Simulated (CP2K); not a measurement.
SiF4:

```
Si F
1.0
     4.68520    0.00000    0.00000
    -1.56173    4.41725    0.00000
     0.00000    0.00000    7.65090
Si F
2 8
Direct
  0.92409 0.00073 0.97638
  0.42409 0.50073 0.47638
  0.19098 0.17182 0.17791
  0.69098 0.67182 0.67791
  0.67498 0.99982 0.00591
  0.17498 0.49982 0.50591
  0.69098 0.67182 0.33391
  0.19098 0.17182 0.83391
  0.01898 0.65582 0.00591
  0.51898 0.15582 0.50591
```

The cell isn't the ideal one: atoms moved 0.5 Å in one direction.

Base run:

```yaml
Program: CP2K 2026.2
Functional: PBE
Potentials_or_basis: GTH_POTENTIALS Si GTH-PBE-q4, F GTH-PBE-q7; DZVP-MOLOPT-SR-GTH basis
Density_cutoff: 10885 eV
k_mesh: 5 × 5 × 3
Occupations: fermi-dirac, width 0.05 eV
Spin: no spin polarisation
```

Its results: band gap on the k mesh 4.85 eV; pressure 23.2 GPa; largest force 51.696 eV/Å.

The run is repeated on the same cell with these changes: potentials or basis from GTH_POTENTIALS Si GTH-PBE-q4, F GTH-PBE-q7; DZVP-MOLOPT-SR-GTH basis to POTENTIAL_UZH Si GTH-SCAN-q4, F GTH-SCAN-q7; DZVP-MOLOPT-SR-GTH basis; potentials from Si GTH-PBE-q4 of GTH_POTENTIALS, F GTH-PBE-q7 of GTH_POTENTIALS to Si GTH-SCAN-q4 of POTENTIAL_UZH, F GTH-SCAN-q7 of POTENTIAL_UZH. What comes out?

Band gap on the k mesh 4.96 eV; pressure 22.6 GPa; largest force 51.499 eV/Å.

Caveats: an odd mesh through Γ misses points on the zone boundary, where band edges often lie; the basis of atomic orbitals isn't converged, which shifts pressures, moduli and gaps; forces of over 1 eV/Å show positions far from the minimum, so gaps and moduli don't describe the material at rest (some runs); the potentials were made for another functional, which shifts forces and pressure (some runs).

Timing: of two timed runs behind this (inputs of 10 atoms), the shorter took 2.7 min of wall time and the longer 3.9 min, on 2 threads of Intel Xeon at 2.5 GHz (Skylake/Cascade Lake). Launch command: `OMP_NUM_THREADS=2 cp2k.psmp -i sif4_charges.inp -o sif4_charges.out`. The hosts were shared, so the times are rough.
